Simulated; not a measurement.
Method: DFT PBE, scalar-relativistic, plane waves, PAW. All cells share a 420 eV cutoff and Γ-centred k meshes spaced at most about 0.3 Å⁻¹ (about 0.25 or finer for metals, 2π included). No cell keeps a magnetic moment.

Temperature and zero-point effects are left out.

Question: Which of these relaxed structures of Cr3B4 is the lowest in energy?
1.

Space group P-3m1 (No. 164). a = 2.864 Å, b = 2.864 Å, c = 8.423 Å, α = 90.00°, β = 90.00°, γ = 120.00°
```
atom  site  symmetry       x       y       z
  Cr    2c       3m. 0.0000  0.0000  0.1713
  Cr    1b      -3m. 0.0000  0.0000  0.5000
   B    2d       3m. 0.3333  0.6667  0.3394
   B    2d       3m. 0.6667  0.3333  0.9993
```

2.

Space group R-3m:H (No. 166). a = 2.949 Å, b = 2.949 Å, c = 23.061 Å, α = 90.00°, β = 90.00°, γ = 120.00°
| atom | site | symmetry | x | y | z |
| --- | --- | --- | --- | --- | --- |
| Cr | 6c | 3m | 0.0000 | 0.0000 | 0.1224 |
| Cr | 3a | -3m | 0.0000 | 0.0000 | 0.0000 |
| B | 6c | 3m | 0.3333 | 0.6667 | 0.0643 |
| B | 6c | 3m | 0.6667 | 0.3333 | 0.0651 |

3.

Space group P6/mmm (No. 191). a = 2.961 Å, b = 2.961 Å, c = 7.833 Å, α = 90.00°, β = 90.00°, γ = 120.00°
```
atom  site  symmetry       x       y       z
  Cr    2e       6mm  0.0000  0.0000  0.3649
  Cr    1a     6/mmm  0.0000  0.0000  0.0000
   B    4h       3m. 0.3333  0.6667  0.8089
```

Answer: 2. The next of these, cell 3, lies 83 meV/atom higher. Counting B atoms around Cr (those within 1.25 times the shortest such distance or 1.15 times the sum of covalent radii; a slash parts the counts of unlike sites): cell 2 has Cr 6/12; cell 3 has Cr 6/12; cell 1 has Cr 6/9. Cell 2 holds B–B nets (shortest 1.70 Å); cell 3 holds B–B nets (shortest 1.71 Å); cell 1 holds B–B nets (shortest 1.65 Å). All come from invented guesses. The lowest form computed isn't among them: it has space group Immm (No. 71), 8.0 Å³/atom, is reached from a cell as deposited in COD and lies 118 meV/atom below the best shown.

Cells relaxed within their symmetry can be saddle points. Some types were kept out of the candidates beforehand, so the set may lack a known form.
